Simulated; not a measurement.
Input and command of a calculation (plane waves; scalar-relativistic PAW potentials unless the input names others):

```yaml
crystal:
  lattice:
    - [4.0082193262, 0.0, 0.0]
    - [0.0, 2.8732815214, 3.0302144443]
    - [0.0, -2.8732815214, 3.0302144443]
  atoms:
    - { symbol: Ba, position: [0.0, 0.0080772002, 0.0080772002] }
    - { symbol: Ti, position: [0.5, 0.5197092998, 0.5197092998] }
    - { symbol: O, position: [0.0, 0.4916268155, 0.4916268155] }
    - { symbol: O, position: [0.5, 0.4938075461, 0.9829991384] }
    - { symbol: O, position: [0.5, 0.9829991384, 0.4938075461] }
basis:
  ecutwfc: 420
kpoints:
  mp_grid: { grid: [6, 6, 6] }
  KSPACING: 0.3
hamiltonian:
  xc: pbe
  hubbard: { sites: [{ species: Ti, l: d, u_eff: 4.0 }] }
scf:
  occupations: { method: gaussian, width: 0.05 }
  max_iter: 50
output:
  forces: true
  eigenvalues: true
  stress: true
```

```bash
dft run input.yaml --threads 2 --pin off --max-ram 5120MiB --backend cpu --events-out ev --progress --plain --runs-dir out
```

Q: What is wrong with this input?

A: The program refuses it, because of a keyword of another program (kpoints.KSPACING: not typed → 0.3). Without that key it is accepted.

Abridged log:
```
Error: YAML parse error: error: line 16 column 3: unknown field `KSPACING`, expected one of mp_grid, list, band_path, initial_grid, further_shifts
  --> <input>:16:3
   |
14 | kpoints:
15 |   mp_grid: { grid: [6, 6, 6] }
16 |   KSPACING: 0.3
   |   ^ unknown field `KSPACING`, expected one of mp_grid, list, band_path, initial_grid, further_shifts
17 | hamiltonian:
18 |   xc: pbe
   |
```